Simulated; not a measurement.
Ideal shear of a crystal plane in Al

Level of theory: DFT r2SCAN, scalar-relativistic, plane waves, PAW. Settings: plane waves to 500 eV, k-mesh 19×19×3 (Γ-centred), Gaussian smearing 0.15 eV. No spin polarisation. Energies are free energies at this smearing, counted from the undisturbed cell; pressure is positive in compression.

The starting cell (relaxed at this level; this form isn't the usual structure):

```
CELL_PARAMETERS angstrom
-2.82220 0.00000 0.00000
-1.41110 -2.44410 0.00000
0.00000 0.00000 18.52412
ATOMIC_POSITIONS crystal
Al 0.00000 0.00000 0.68750
Al 0.00000 0.00000 0.18750
Al 0.33333 0.33333 0.81250
Al 0.33333 0.33333 0.31250
Al 0.00000 0.00000 0.93750
Al 0.00000 0.00000 0.43750
Al 0.66667 0.66667 0.06250
Al 0.66667 0.66667 0.56250
```

The cut lies on the cell's a–b face, a (0 0 1) plane (indices in the standard cell, whose axes needn't be the Cartesian ones shown) of area 6.90 Å², between layers 2.32 Å apart. Vector c is tilted by f times 1·a + 0·b (length 2.822 Å) with the atoms' Cartesian places fixed: one unrelaxed fault a cell. The traction is dγ/du, the slope of γ against the slip u in Å. Some rows repeat others by symmetry and weren't run.

```csv
f,γ (mJ/m²),traction (GPa)
0.0000,0,0.0
0.1000,59,4.1
0.2000,217,6.8
0.3000,417,7.0
0.4000,586,4.5
0.5000,652,0.0
0.6000,586,-4.5
0.8000,217,-6.8
```

**Question.** Read off the first barrier and the stress needed to climb it, and compare with Frenkel's sinusoid.

**Answer.** The first sampled maximum lies at f = 0.500, a slip of 1.41 Å, with γ ≈ 652 mJ/m², which stands in for the unstable fault energy γ_us, and the steepest sampled slope before it is 7.0 GPa. A sinusoid γ = γ_us sin²(πu/λ) with its maximum there has λ = 2.82 Å and a largest slope πγ_us/λ = 7.3 GPa (1 mJ/m² per Å = 0.01 GPa). The stand-in is too high: the stress and forces give a traction of 14.3 GPa across the line at this point, so it is no saddle, and slip that bends off the line crosses lower.

**Question.** Is there a metastable fault on this line?

**Answer.** Apart from points where γ returns to about zero, no local minimum shows among the samples, so at this sampling the line offers no fault for a dislocation to split on; a fault can still lie off the line.

The cut is rigid; relaxing the faces lowers these energies and usually the stresses.

In a metal these slopes depend on the k mesh and the smearing.

Cost: 6 runs of about 17 core-minutes in all, on Intel Xeon Platinum 8259CL (Skylake/Cascade Lake) (shared hosts).